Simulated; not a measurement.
Two inputs for Sc2CdSe4

Cell: a computed structure from the Materials Project (it need not be an observed phase), taken as it stands.

Space group Fd-3m:1 (No. 227); a = 11.2909 Å.

| site | Wyckoff | site symmetry | x | y | z |
| --- | --- | --- | --- | --- | --- |
| Sc | 16d | .-3m | 0.1250 | 0.3750 | 0.8750 |
| Cd | 8a | -43m | 0.7500 | 0.7500 | 0.2500 |
| Se | 32e | .3m | 0.8848 | 0.6152 | 0.1152 |

One atom of each set is listed; the run and its k-mesh use a cell of 14 atoms with edges of 7.98, 7.98, 7.98 Å.

Reference run. All values are calculated (DFT, PBE, plane waves and PAW, scalar-relativistic, 420 eV cutoff, Γ-centred 5×5×5 k-points, Fermi–Dirac smearing 0.02 eV), not measured.

**Question.** The input is changed as follows: `hamiltonian.hubbard`: not typed → {sites: [{species: Sc, l: d, u_eff: 4.0}], double_counting: amf}; `hamiltonian.dispersion`: not typed → d3bjatm. What happens to V_zz (10²¹ V/m²) and η?

**Answer.** 

```csv
site,V_zz reference,η reference,V_zz changed,η changed
Sc,0.020,0.00,-0.13,0.00
Se,11.35,0.00,10.68,0.00
```

The largest change of V_zz is on Se, from 11.35 to 10.68. In per cent, |V_zz| changes by -6 on Se (all sites that start above 0.5). Sites without a gradient aren't listed. The dispersion term itself leaves the density as it is. SCF iterations: 7 and 11.

On the reference run: Without spin–orbit coupling (the program notes it for Cd) the gradients can shift by some per cent, and by up to a factor of two, as the program warns. With a gap of 0.5 eV on this mesh, small gradients can still move by 0.1 × 10²¹ V/m² or more as the k-mesh gets denser.

Cost: of two timed runs behind this (inputs of 14 atoms), the shorter took 16 s of wall time and the longer 25 s, on one thread of AMD EPYC 9R45 (Zen 5). Launch command: `dft run input.yaml --threads 1 --pin off --max-ram 2560MiB --backend cpu --events-out ev --progress --plain --runs-dir out`. The hosts were shared, so the times are rough. The program was a development build.
